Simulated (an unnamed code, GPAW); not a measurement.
# AlGaN2 with GLLB-SC from a Python script

These are simulated results from GPAW 26.7.0, not measurements. The cell began as a database structure and was relaxed with r2SCAN in plane waves (unnamed code). It may be hypothetical. All runs are without spin polarisation.

The symmetry is P3m1 (No. 156, trigonal); conventional cell a = 3.143 Å, c = 5.093 Å, 10.90 Å³ an atom. Al has 4 N at 1.89–1.90 Å; Ga has 4 N at 1.93–1.96 Å; N has 3 Al at 1.90 Å and 1 Ga at 1.96 Å; N has 1 Al at 1.89 Å and 3 Ga at 1.93 Å.

GLLB-SC is a model potential. Its fundamental gap is the Kohn-Sham gap plus a derivative discontinuity, which the script evaluates at the band edges among the listed k points. Its total energy isn't variational and serves nothing here.

Input script:

```python
import json
from ase import Atoms
from gpaw import GPAW, PW, FermiDirac

atoms = Atoms(['Al', 'Ga', 'N', 'N'],
              cell=[[3.14342414, 0.0, 0.0], [-1.57171207, 2.72228516, 0.0], [0.0, 0.0, 5.09298171]],
              scaled_positions=[[0.0, 0.0, 0.999328562], [0.666666667, 0.333333333, 0.497326671], [0.666666667, 0.333333333, 0.112179716], [0.0, 0.0, 0.627565061]],
              pbc=True)
calc = GPAW(mode=PW(400), xc='GLLBSC', kpts={'size': (6, 6, 4), 'gamma': True},
            occupations=FermiDirac(0.02), maxiter=100, legacy_gpaw=True, txt='gpaw.txt')
atoms.calc = calc
res = {'energy': atoms.get_potential_energy(force_consistent=True)}
res['electrons'] = calc.get_number_of_electrons()
res['k'] = calc.get_ibz_k_points().tolist()
res['levels'] = [calc.get_eigenvalues(kpt=i).tolist() for i in range(len(res['k']))]
points = [[0.0, 0.0, 0.0], [0.5, 0.0, 0.0], [0.333333, 0.333333, 0.0], [0.0, 0.0, 0.5], [0.5, 0.0, 0.5], [0.333333, 0.333333, 0.5]]
bands = calc.fixed_density(kpts=points, symmetry='off', nbands=round(res['electrons']) // 2 + 6, convergence={'bands': -2}, txt='bands.txt')
res['points'] = [bands.get_eigenvalues(kpt=i).tolist() for i in range(len(points))]
homo, lumo = bands.get_homo_lumo()
potential = calc.hamiltonian.xc.response.calculate_discontinuity_potential(homo, lumo)
res['discontinuity'] = bands.hamiltonian.xc.response.calculate_discontinuity(potential)
json.dump(res, open('results.json', 'w'))
print('free energy (eV):', round(res['energy'], 5))
```

Command: `python run.py`.

The log gpaw.txt, trimmed of paths, versions and times, then the last line on the terminal. An iter line gives the energy in eV and the logarithms of the changes of orbitals (plane waves alone) and density (c: converged):

```
___ ___ ___ _ _ _
 |   |   |_  | | | |

 | | | | | . | | | |

 |__ |  _|___|_____|  26.7.0
 |___|_|

Input parameters:
  kpts: {gamma: True,
         size: (6, 6, 4)}
  maxiter: 100
  mode: {ecut: 400.0,
         name: pw}
  occupations: {fixmagmom: False,
                name: fermi-dirac,
                width: 0.02}
  xc: GLLBSC

System changes: positions, numbers, cell, pbc, initial_charges, initial_magmoms

Initialize ...

species:
  Al:
    name:    Aluminium
    Z:       13.0
    valence: 3
    core:    10
    charge:  0.0  # [|e|]
    compensation charges:
      type: gauss
      rc: 0.34  # [Å]
      lmax: 2
    cutoffs:
      filter: 1.91  # [Å]
      core: 2.36  # [Å]
    projectors
    | kind |    occ | energy [eV] | rcut [Å] |

    |------|--------|-------------|----------|

    |   3s |  2.000 |      -7.950 |    1.085 |

    |   3p |  1.000 |      -3.225 |    1.085 |

    |    s |        |      19.261 |    1.085 |

    |    p |        |      23.986 |    1.085 |

    |    d |        |       0.000 |    1.085 |

    Using partial waves for Al as LCAO basis

  Ga:
    name:    Gallium
    Z:       31.0
    valence: 3
    core:    28
    charge:  0.0  # [|e|]
    compensation charges:
      type: gauss
      rc: 0.37  # [Å]
      lmax: 2
    cutoffs:
      filter: 2.06  # [Å]
      core: 4.02  # [Å]
    projectors
    | kind |    occ | energy [eV] | rcut [Å] |

    |------|--------|-------------|----------|

    |   4s |  2.000 |      -9.380 |    1.164 |

    |   4p |  1.000 |      -3.146 |    1.164 |

    |    s |        |      17.831 |    1.164 |

    |    p |        |      24.065 |    1.164 |

    |    d |        |       0.000 |    1.164 |

    Using partial waves for Ga as LCAO basis

  N:
    name:    Nitrogen
    Z:       7.0
    valence: 5
    core:    2
    charge:  0.0  # [|e|]
    compensation charges:
      type: gauss
      rc: 0.18  # [Å]
      lmax: 2
    cutoffs:
      filter: 1.11  # [Å]
      core: 0.96  # [Å]
    projectors
    | kind |    occ | energy [eV] | rcut [Å] |

    |------|--------|-------------|----------|

    |   2s |  2.000 |     -22.351 |    0.603 |

    |   2p |  3.000 |     -10.227 |    0.529 |

    |    s |        |       4.860 |    0.603 |

    |    p |        |      16.985 |    0.529 |

    |    d |        |       0.000 |    0.577 |

    Using partial waves for N as LCAO basis

Reference energy: -62384.850361  # eV

Spin-paired calculation

Convergence criteria:
 Maximum [total energy] change in last 3 cyles: 0.0005 eV / valence electron
 Maximum integral of absolute [dens]ity change: 0.0001 electrons / valence electron
 Maximum integral of absolute [eigenst]ate change: 4e-08 eV^2 / valence electron
 Maximum number of scf [iter]ations: 100
 (Square brackets indicate name in SCF output, whereas a 'c' in
 the SCF output indicates the quantity has converged.)

Symmetries present (total): 6

  ( 1  1  0)  ( 1  0  0)  ( 0  1  0)  ( 0 -1  0)  (-1  0  0)  (-1 -1  0)
  ( 0 -1  0)  ( 0  1  0)  (-1 -1  0)  (-1  0  0)  ( 1  1  0)  ( 1  0  0)
  ( 0  0  1)  ( 0  0  1)  ( 0  0  1)  ( 0  0  1)  ( 0  0  1)  ( 0  0  1)

144 k-points: 6 x 6 x 4 Monkhorst-Pack grid + [1/12,1/12,1/8]
24 k-points in the irreducible part of the Brillouin zone
       k-points in crystal coordinates                weights
   0:     0.00000000    0.00000000    0.00000000          1/144
   1:     0.00000000    0.00000000    0.25000000          2/144
   2:     0.00000000    0.00000000    0.50000000          1/144
   3:     0.16666667    0.00000000   -0.25000000          6/144
   4:     0.16666667    0.00000000    0.00000000          6/144
   5:     0.16666667    0.00000000    0.25000000          6/144
   6:     0.16666667    0.00000000    0.50000000          6/144
   7:     0.33333333   -0.16666667    0.00000000          6/144
   8:     0.33333333   -0.16666667    0.25000000         12/144
   9:     0.33333333   -0.16666667    0.50000000          6/144
          ...
  23:     0.50000000    0.50000000    0.50000000          3/144

Wave functions: Plane wave expansion
  Cutoff energy: 400.000 eV
  Number of coefficients (min, max): 779, 808
  Pulay-stress correction: 0.000000 eV/Ang^3 (de/decut=0.000000)
  Using FFTW library
  ScaLapack parameters: grid=1x1, blocksize=None
  Wavefunction extrapolation:
    Improved wavefunction reuse through dual PAW basis

Occupation numbers: Fermi-Dirac:
  width: 0.0200  # eV

Eigensolver
   Davidson(niter=2)

Densities:
  Coarse grid: 15*15*24 grid
  Fine grid: 30*30*48 grid
  Total Charge: 0.000000

Density mixing:
  Method: separate
  Backend: msr1
  Linear mixing parameter: 0.05
  old densities: 10
  Width of damping distribution: 1.1
  Damping of long wavelength oscillations: 20

Hamiltonian:
  XC and Coulomb potentials evaluated on a 30*30*48 grid
  Using the GLLBSC Exchange-Correlation functional
  External potential:
    NoExternalPotential

XC parameters: GLLBSC functional being used consists of
  -----------------------------------------------------------------------
  | Weight | Module     | Description                                   |

  -----------------------------------------------------------------------
  |  1.000 | SCREENING  | GGA_X_PBE_SOL with 2 nearest neighbor stencil |

  |  1.000 | RESPONSE   | eps=0.0500 eV                                 |

  |  1.000 | XC         | GGA_C_PBE_SOL with 2 nearest neighbor stencil |

  -----------------------------------------------------------------------

Total number of cores used: 1

Number of atoms: 4
Number of atomic orbitals: 16
Number of bands in calculation: 14
Number of valence electrons: 16
Bands to converge: occupied

... initialized

Initializing position-dependent things.

Density initialized from atomic densities
Creating initial wave functions:
  14 bands from LCAO basis set
Positions:
   0 Al     0.000000    0.000000    5.089562    ( 0.0000,  0.0000,  0.0000)
   1 Ga     1.571712    0.907428    2.532876    ( 0.0000,  0.0000,  0.0000)
   2 N      1.571712    0.907428    0.571329    ( 0.0000,  0.0000,  0.0000)
   3 N      0.000000    0.000000    3.196177    ( 0.0000,  0.0000,  0.0000)

Unit cell:
           periodic     x           y           z      points  spacing
  1. axis:    yes    3.143424    0.000000    0.000000    15     0.1815
  2. axis:    yes   -1.571712    2.722285    0.000000    15     0.1815
  3. axis:    yes    0.000000    0.000000    5.092982    24     0.2122

  Lengths:   3.143424   3.143424   5.092982
  Angles:   90.000000  90.000000 120.000000

Effective grid spacing dv^(1/3) = 0.2006

iter:   1   -30.315652
iter:   2   -29.684071   -1.50  -0.52
iter:   3   -23.786936   -0.15  -0.55
iter:   4   -24.108582   -1.87  -1.19
iter:   5   -24.340368   -1.48  -1.35
iter:   6   -23.901079   -1.97  -1.37
iter:   7   -23.858021   -2.78  -2.12
iter:   8   -23.892965   -3.96  -2.55
iter:   9   -23.883916   -4.34  -2.73
iter:  10   -23.882938   -4.76  -3.31
iter:  11   -23.884663c  -5.65  -3.40
iter:  12   -23.885933c  -6.21  -3.75
iter:  13   -23.885905c  -6.92  -4.21c
iter:  14   -23.885906c  -7.65c -4.58c

Converged after 14 iterations.

Energy contributions relative to reference atoms: (reference = -62384.850361)

Kinetic:        +38.075927
Potential:      -26.470760
External:        +0.000000
XC:             -35.522775
Entropy (-ST):   -0.000000
Local:           +0.031702
SIC:             +0.000000
--------------------------
Free energy:    -23.885906
Extrapolated:   -23.885906

GLLBSC response reference energy: 4.69766 eV (from HOMO)

Showing only first 2 kpts
 Kpt  Band  Eigenvalues  Occupancy
  0     6      4.69760    2.00000
  0     7      4.69775    2.00000
  0     8      7.70572    0.00000
  0     9     10.86401    0.00000

  1     6      4.59649    2.00000
  1     7      4.59666    2.00000
  1     8      8.79858    0.00000
  1     9     10.91890    0.00000

Fermi level: 5.90168

Gap: 3.008 eV
Transition (v -> c):
  (s=0, k=0, n=7, [0.00, 0.00, 0.00]) -> (s=0, k=0, n=8, [0.00, 0.00, 0.00])
No difference between direct/indirect transitions

free energy (eV): -23.88591
```

The gap in the log is over the mesh alone; results.json adds the listed points. GLLB-SC gives a gap of 4.18 eV (3.008 eV Kohn-Sham over the listed points plus 1.176 eV discontinuity). On the same cell, plane-wave PBE (unnamed code, 12×12×6 k points and the special points) gives a gap of 2.90 eV and r2SCAN a gap of 3.39 eV; on shared hosts these took about 7.2 and 16 core-seconds on the 4-atom cell. Semilocal gaps usually lie below measured ones.
